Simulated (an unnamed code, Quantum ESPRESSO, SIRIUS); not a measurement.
**NiI2: programs and potentials compared**

```
I Ni
1.0
     1.94600    1.12352    6.54467
    -1.94600    1.12352    6.54467
     0.00000   -2.24705    6.54467
I Ni
2 1
Direct
  0.75000 0.75000 0.75000
  0.25000 0.25000 0.25000
  0.00000 0.00000 0.00000
```

Alike in all runs: task single point; functional PBEsol; k mesh 8 × 8 × 8; occupations fermi-dirac, width 0.05 eV; collinear spin, ferromagnetic start; no spin-orbit coupling. Pressure is positive in compression and, in plane waves, holds the error of the finite cutoff.

```json
{"program and potentials": "unnamed code, all-electron LAPW, scalar-relativistic", "plane-wave cutoff (eV)": "-", "notes": "-", "pressure (GPa)": "-3.42", "net moment per atom (μB)": "0.64", "largest force (eV/Å)": "1.023"}
{"program and potentials": "Quantum ESPRESSO, GBRV 1.5 PBEsol", "plane-wave cutoff (eV)": "612", "notes": "-", "pressure (GPa)": "-3.57", "net moment per atom (μB)": "0.63", "largest force (eV/Å)": "1.021"}
{"program and potentials": "SIRIUS, all-electron FP-LAPW, apw+lo standard", "plane-wave cutoff (eV)": "-", "notes": "-", "pressure (GPa)": "-", "net moment per atom (μB)": "0.63", "largest force (eV/Å)": "0.967"}
```

Force on atom 1 (I), eV/Å:

| program and potentials | x | y | z |
| --- | --- | --- | --- |
| unnamed code, all-electron LAPW, scalar-relativistic | 0.000 | 0.000 | -1.023 |
| Quantum ESPRESSO, GBRV 1.5 PBEsol | 0.000 | 0.000 | -1.021 |
| SIRIUS, all-electron FP-LAPW, apw+lo standard | 0.000 | 0.000 | -0.967 |

The pressure spans -3.57 (Quantum ESPRESSO, GBRV 1.5 PBEsol) to -3.42 GPa (unnamed code, all-electron LAPW, scalar-relativistic), with all-electron results at -3.42. The net moment per atom spans 0.63 (SIRIUS, all-electron FP-LAPW, apw+lo standard) to 0.64 μB (unnamed code, all-electron LAPW, scalar-relativistic), with all-electron results at 0.63 to 0.64. The state is the one that the start led to, which needn't be the lowest. The atoms of the given cell lie far from their minimum at this level.

The functional is the same throughout but for its coding, so the spread measures potentials, basis and numerics; runs on potential files found faulty are left out.

Wall times with 3 atoms in the input: PBEsol single point in the unnamed code, 39 s on 4 threads of AMD EPYC 7R13 (Zen 3). The hosts were shared, and the unnamed code was a development build. Quantum ESPRESSO was version 7.5.
